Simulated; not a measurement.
# Hf: the effect of functional

Crystal: Hf.

```
Hf
1.0
     0.00000    2.24921    2.24921
     2.24921    0.00000    2.24921
     2.24921    2.24921    0.00000
Hf
1
Direct
  0.00000 0.00000 0.00000
```

This isn't the form of Hf at room conditions, which is hcp.

The cell isn't the ideal one: volume scaled by 1.04.

Alike in all runs:

```yaml
Program: an electronic-structure code
Task: single point
Potentials_or_basis: all-electron LAPW, scalar-relativistic
Cutoff: 204 eV (chosen from the basis error)
Basis_error_allowed: 0.001 eV/atom
k_mesh: 10 × 10 × 10
Occupations: fermi-dirac, width 0.05 eV
Spin: no spin polarisation
```

| functional | pressure (GPa) |
| --- | --- |
| LDA | -9.3 |
| PBEsol | -5.5 |
| r2SCAN | ? |

What does the run with functional r2SCAN give?

Pressure -1.4 GPa.

Wall time of the runs: LDA single point, 5.2 s; PBEsol single point, 5.3 s; r2SCAN single point, 7.6 s. They ran on one thread of AMD EPYC 7R13 (Zen 3). This isn't a like-for-like benchmark. The hosts were shared, and the program was a development build.
